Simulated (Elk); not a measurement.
## Density of states of VSnRh2

```xyz
4
Lattice="-2.0522 2.0522 3.6978 2.0522 -2.0522 3.6978 2.0522 2.0522 -3.6978" Properties=species:S:1:pos:R:3 pbc="T T T"
V     0.0000    0.0000    3.6978
Sn    0.0000    0.0000    0.0000
Rh    0.0000    2.0522    1.8489
Rh    2.0522    0.0000    1.8489
```

The cell is the one relaxed in the Materials Project (mp-669918), not relaxed further here; entries there can be hypothetical.

Runs of this kind can end on a higher state of the open shell or of the magnetic order, so this needn't be the ground state of the method.

No spin–orbit coupling, which matters for the heavy atoms here.

Level of theory: DFT, PBE, all-electron APW+lo, Dirac cores, scalar-relativistic bands (Elk 11.2.3 with local patches).

Numerical set-up: a Γ-centred 10×10×10 k mesh, Fermi–Dirac smearing of 0.0544 eV, R·Kmax = 8 on the mean sphere radius, lmax = 10, spin-polarised from start moments V1 up, ending with a cell moment of 1.29 μB; no run of a second program bears this one out, and levels, gaps and moments can depend on Elk's basis and start.

(1) Which of the resolved shells contributes most within 0.3 eV of the Fermi level?

(2) Where is the centre of the filled Rh d states between -15 eV and the top of the filled states?

(3) Tabulate the density of states.

Answers

(1) V d, with 54 % of all states there; Rh d follows with 28 %.

(2) -2.68 eV from the Fermi level.

(3) States per eV and cell, averaged over 0.6 eV, from -9.6 to 5.9 eV, with energies (bin centres) from the Fermi level; empty bins are left out. The partial columns, the largest 4 alone, are parts inside the muffin-tin spheres by angular momentum, or the part between the spheres (interstitial), summed over atoms of an element and both spins.
```tsv
E (eV)	spin-up	spin-down	Rh d	interstitial	V d	Sn p
-9.4	0.33	0.31	0.02	0.29	0.00	0.00
-8.8	0.88	0.84	0.12	0.70	0.02	0.00
-8.2	0.36	0.43	0.08	0.30	0.02	0.00
-6.5	0.01	0.01	0.00	0.01	0.00	0.00
-5.9	0.66	0.41	0.21	0.50	0.03	0.12
-5.3	1.03	1.21	0.54	0.99	0.06	0.25
-4.8	1.33	1.09	0.94	0.87	0.11	0.25
-4.2	2.52	2.34	2.47	1.47	0.24	0.37
-3.6	2.77	2.69	3.35	1.37	0.32	0.15
-3.0	2.48	2.73	3.23	1.22	0.35	0.12
-2.4	2.57	2.35	3.27	0.92	0.45	0.06
-1.9	3.65	3.55	4.92	1.17	0.70	0.07
-1.3	2.32	2.57	3.11	0.83	0.54	0.08
-0.7	1.45	1.04	1.19	0.43	0.66	0.07
-0.1	2.63	0.67	0.90	0.46	1.75	0.05
0.5	2.35	1.34	1.33	0.42	1.76	0.07
1.0	2.01	3.33	1.45	0.64	2.94	0.09
1.6	1.20	2.41	0.83	0.49	1.96	0.10
2.2	0.94	1.52	0.57	0.46	1.00	0.11
2.8	0.58	0.92	0.33	0.34	0.45	0.10
3.3	0.46	0.49	0.20	0.24	0.24	0.09
3.9	0.76	0.72	0.31	0.41	0.27	0.14
4.5	0.56	0.73	0.24	0.39	0.18	0.13
5.1	0.31	0.38	0.10	0.23	0.07	0.07
5.7	0.76	0.51	0.19	0.43	0.14	0.09
```

The Elk run behind this (4 atoms in its input) took 36 min (wall time) on one thread (processor not recorded).
